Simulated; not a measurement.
# ZrPt: one crystal by all-electron and frozen-core methods

Aim: solve ZrPt at one geometry with all-electron LAPW, PAW with frozen cores and all-electron PAW on datasets made for the crystal, and see where they agree.

Computed with an electronic-structure code (DFT PBE, scalar-relativistic, unless a step's input says otherwise).

## (1) Starting point

It takes space group Pm-3m (No. 221, cubic). Conventional cell: a = 3.360 Å, b = 3.360 Å, c = 3.360 Å, α = 90.00°, β = 90.00°, γ = 90.00°. Zr (site symmetry m-3m) is surrounded by 8 Pt at 2.91 Å. Pt (site symmetry m-3m) is surrounded by 8 Zr at 2.91 Å.

As a file:

```
CELL_PARAMETERS angstrom
3.36011 0.00000 0.00000
0.00000 3.36011 0.00000
0.00000 0.00000 3.36011
ATOMIC_POSITIONS crystal
Zr 0.50000 0.50000 0.50000
Pt 0.00000 0.00000 0.00000
```

The cell is one relaxed in the Materials Project, used as it stands.

Atoms are numbered in the order of the input: Zr1, Pt2.

## (2) All-electron LAPW

input.yaml

```yaml
crystal:
  lattice:
    - [3.360111, 0.0, 0.0]
    - [0.0, 3.360111, 0.0]
    - [0.0, 0.0, 3.360111]
  atoms:
    - { symbol: Zr, position: [0.5, 0.5, 0.5] }
    - { symbol: Pt, position: [0.0, 0.0, 0.0] }
kpoints:
  mp_grid: { grid: [10, 10, 10] }
  band_path:
    path:
      - [0.0, 0.0, 0.0]
      - [0.0, 0.5, 0.0]
      - [0.5, 0.5, 0.0]
      - [0.0, 0.0, 0.0]
      - [0.5, 0.5, 0.5]
      - [0.0, 0.5, 0.0]
      - [0.5, 0.5, 0.5]
      - [0.5, 0.5, 0.0]
    npoints: 14
scf:
  occupations: { method: fermi_dirac, width: 0.05 }
hamiltonian:
  xc: pbe
  pseudopotentials: { kind: all_electron, lapw: { basis_error: 0.001 } }
output:
  forces: true
  stress: true
  eigenvalues: true
  populations: true
  dos: { projected: true, de: 0.2, e_range: [-14, 8] }
```

Launch:

```bash
> dft run input.yaml --threads 1 --pin off --max-ram 2048MiB --backend cpu --events-out ev --progress --plain --runs-dir out
```

## (3) PAW with frozen cores

input.yaml: that of step 2 with these lines changed.

```diff
@@ -25,3 +25,3 @@
   xc: pbe
-  pseudopotentials: { kind: all_electron, lapw: { basis_error: 0.001 } }
+  pseudopotentials: { kind: paw }
 output:
@@ -30,3 +30,9 @@
   eigenvalues: true
+  efg: { contact_densities: true }
   populations: true
+  bader: true
   dos: { projected: true, de: 0.2, e_range: [-14, 8] }
+  write_density: true
+  write_potential: true
+  elf: true
+  volumetric_format: npy
```

## (4) All-electron PAW on datasets made for the crystal

input.yaml: that of step 3 with these lines changed.

```diff
@@ -20,3 +20,3 @@
       - [0.5, 0.5, 0.0]
-    npoints: 14
+    npoints: 8
 scf:
@@ -25,3 +25,3 @@
   xc: pbe
-  pseudopotentials: { kind: paw }
+  pseudopotentials: { kind: all_electron, datasets: crystal }
 output:
@@ -31,8 +31 @@
   efg: { contact_densities: true }
-  populations: true
-  bader: true
-  dos: { projected: true, de: 0.2, e_range: [-14, 8] }
-  write_density: true
-  write_potential: true
-  elf: true
-  volumetric_format: npy
```

(Steps that only read results are left out.)

Q: Predict the outcome of this session. Wanted: pressure; gap; Bader charges.

As calculated:

| quantity | value |
| --- | --- |
| pressure | LAPW -0.81, PAW -0.81, crystal datasets -0.80 GPa |
| gap (LAPW) | none |
| Bader charges (PAW) | Zr1 +1.60, Pt2 -1.60 e |

What this shows: At this geometry the cell is under tension of 0.8 GPa, so it would shrink if let go. Bands cross the Fermi level: the crystal is a metal at this level. Within 0.3 eV of the Fermi level the largest projected share is Zr 4d (69 %). The projection holds only the free atom's occupied shells (Zr 5s, Zr 4d, Pt 6s, Pt 5d in this range). PAW lies less than 0.01 GPa from LAPW in pressure. The price, with the outputs that each input asks for: 38 s for LAPW against 13 s for PAW, about 2.9 to one. Spin-orbit coupling is left out, though the cell holds Pt; in elements this heavy it can shift bands and gaps by tenths of an eV.

Run times: 3 timed runs behind this (inputs of 2 atoms) needed 13 to 38 s of wall time each, on one thread of Arm Neoverse V2. The hosts were shared, and the program was a development build.
